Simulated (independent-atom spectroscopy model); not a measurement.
SrGe₂Pd₂: ion backscattering

Material: SrGe₂Pd₂, density 7.428 g/cm³ (from a DFT-relaxed cell). Simulated ion backscattering from a thin film (Rutherford cross sections with L'Ecuyer screening, mean atomic weights, no energy loss or resonances); ideal resolution, and atoms about as light as the ion give no peak.

Input settings:

```yaml
task: "rbs"
elements: ["Sr", "Ge", "Pd"]
counts: [1, 2, 2]
density: 7.428   # g/cm^3
ion: "He"
ion_energy: 1.0   # MeV
scattering_angle: 165   # deg
```

Conditions: 1 MeV ⁴He ions, scattering angle 165°.

```csv
energy (keV),assignment,relative intensity,kinematic factor,cross section (b/sr)
805,Ge,48.5,0.8050,5.40
835,Sr,34.2,0.8355,7.61
862,Pd,100.0,0.8625,11.1
```
